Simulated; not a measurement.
Property card for BN

These are results of DFT PBE+D3(BJ), scalar-relativistic, plane waves, PAW, not measurements.

Settings: cutoff 420 eV, Γ-centred mesh 12×12×12 on the computed 2-atom cell, Gaussian smearing of 0.02 eV; no spin polarisation.

The structure is relaxed at this level of theory with its symmetry kept. This form isn't the usual stable structure of the compound.

```
B N
1.0
     2.49560    0.00191   -0.22930
    -1.23885    2.16640    0.22928
    -0.92947   -0.90962    3.34823
B N
1 1
Cartesian
  1.2507 2.1553 -0.0205
  0.3150 -0.1990 3.2484
```

(1) Kohn–Sham band gap?

(2) Löwdin character of the top 1 eV of the valence band?

(3) Löwdin character of the lowest 1 eV of the conduction band?

(4) Electron masses at the edge by Cartesian direction of the computed cell, whose vectors are (2.496, 0.002, -0.229), (-1.239, 2.166, 0.229), (-0.929, -0.910, 3.348) Å (m_e; degenerate bands sorted by energy; no spin-orbit coupling)?

(5) Hole masses at the edge by Cartesian direction of the computed cell, whose vectors are (2.496, 0.002, -0.229), (-1.239, 2.166, 0.229), (-0.929, -0.910, 3.348) Å (m_e; degenerate bands sorted by energy; no spin-orbit coupling)?

(6) Electronic dielectric constant xx, yy, zz of the computed cell, whose vectors are (2.496, 0.002, -0.229), (-1.239, 2.166, 0.229), (-0.929, -0.910, 3.348) Å (independent particles)?

(7) Bader charges (e)?

## Answers

(1) 4.12 eV, indirect from (0.328, 0.375, 0.057) to Y2.

(2) N 2p 88 %, B 2p 11 %.

(3) B 2p 85 %, N 2p 11 %.

(4) x: 0.30; y: 0.74; z: 0.97.

(5) x: 0.69; y: 0.67; z: 2.6.

(6) 4.9, 4.9, 3.0.

(7) B (1 in the cell) 2.22, N (1 in the cell) -2.22.

Time and hardware: 11 of the runs behind this (inputs of 2 atoms) needed 8.5 s to 2.7 min of wall time each (median 57 s), on one thread of Arm Neoverse V1. Of these: PBE+D3(BJ) single point, 55 s; PBE+D3(BJ) fixed-volume relaxation (7 runs), 49 to 64 s each. Launch command: `dft run input.yaml --threads 1 --pin off --max-ram 2560MiB --backend cpu --events-out ev --progress --plain --runs-dir out`. This isn't a like-for-like benchmark. The hosts were shared with other jobs. The program was a development build.
